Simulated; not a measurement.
Runs of the program on ZnGeAs2. It takes space group R3m (No. 160, trigonal). The conventional cell has a = 4.070 Å, b = 4.070 Å, c = 19.774 Å, α = 90.00°, β = 90.00°, γ = 120.00°. As (site symmetry 3m) is surrounded by 1 Zn at 2.56 Å and 3 Ge at 2.57 Å. As (site symmetry 3m) is surrounded by 1 Ge at 2.42 Å and 3 Zn at 2.42 Å. Around Ge (site symmetry 3m) lie 4 As at 2.42 to 2.57 Å. Around Zn (site symmetry 3m) lie 4 As at 2.42 to 2.56 Å. Measurements of this composition are mostly on another form, of space group No. 122.

| level | share of exact exchange | gap on the mesh (eV) | pressure (GPa) | largest force (eV/Å) |
| --- | --- | --- | --- | --- |
| r2SCAN0 form with a typed share of exact exchange | 0 | none | -2.3 | 0.21 |
| r2SCAN0 form with a typed share of exact exchange | 0.35 | none | (b) | 0.40 |
| r2SCAN0 form with a typed share of exact exchange | 0.1 | none | -2.7 | (c) |
| r2SCAN0 form with a typed share of exact exchange | 0.15 | none | (a) | 0.34 |
| r2SCAN0 | 0.25 | none | -3.3 | 0.34 |

Alike in all rows: task single point; potentials or basis built-in PAW; no spin polarisation; cell as given; k mesh 5 × 5 × 5; cutoff (eV) 500; smearing fermi-dirac 0.05 eV; the mesh is coarse, so values aren't converged.

Problem. Fill in the values left out.

Solution. (a) -2.8; (b) -3.7; (c) 0.30.

Caveats: all runs use coarse meshes; the PAW data sets come from PBE, with cores solved anew for the run's functional, which leaves a small shift of forces and pressure; the thresholds are loose for stress (some runs).

A k mesh can miss the band edges, and the runs leave out spin-orbit coupling on As, Ge.

A gap of «none» marks a metal or a gap under the smearing width.

Cost: 5 timed runs behind this (inputs of 4 atoms) took 9.4 s to 10 min of wall time each (median 4.6 min), on 2 threads of Arm Neoverse V2. For example: r2SCAN0 single point, 10 min. Launch command: `dft run input.yaml --threads 2 --pin off --max-ram 5632MiB --backend cpu --events-out ev --progress --plain --runs-dir out`. The hosts were shared, and the program was a development build.
